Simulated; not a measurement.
What DFT gives for KLaTiO$_{4}$

```xyz
14
Lattice="3.8743 0.0000 0.0000 0.0000 3.8743 0.0000 0.0000 0.0000 13.5843" Properties=species:S:1:pos:R:3 pbc="T T T"
K     0.9686    0.9686    8.0827
K     2.9057    2.9057    5.5017
La    0.9686    0.9686   12.1507
La    2.9057    2.9057    1.4337
Ti    2.9057    2.9057   10.0800
Ti    0.9686    0.9686    3.5044
O     2.9057    0.9686   10.4912
O     0.9686    2.9057   10.4912
O     0.9686    2.9057    3.0932
O     2.9057    0.9686    3.0932
O     0.9686    0.9686    5.2938
O     2.9057    2.9057    8.2905
O     0.9686    0.9686    0.9251
O     2.9057    2.9057   12.6593
```

The numbers come from plane-wave PAW DFT: PBEsol, no spin polarisation, 420 eV, 7×7×2 Γ-centred k points, fermi-dirac occupations (width 0.1 eV). Nothing was relaxed.

Q: Is it stable against the elements?

A: -3.05 eV an atom against the elements' usual phases (free molecules for gases, crystals otherwise, with no correction for O₂ or N₂), so it is bound against them; other compounds may still compete. Relaxing would lower it.

Q: Which orbitals make up the band edges?

A: Within 0.7 eV of the edges, the states project mainly on O p (90 %) below the gap and on Ti d (88 %) above it.

Q: Is there a gap, and of what kind?

A: The gap is 2.34 eV, indirect (the least direct gap found is 2.44 eV). A semilocal functional usually gives too small a gap.

Q: Where is the largest force?

A: The largest is on O11 (and as large on other atoms): 1.45 eV/Å, components (0.00, 0.00, -1.45). It makes 0° with the line to a nearest neighbour, Ti6 at 1.79 Å, pointing towards it.

Origin: a database entry at a rescaled volume. Caveats: f levels without a U or exact exchange are poorly placed.

The run behind this (14 atoms in its input) took 20 s on one thread (processor not recorded). The program was a development build.
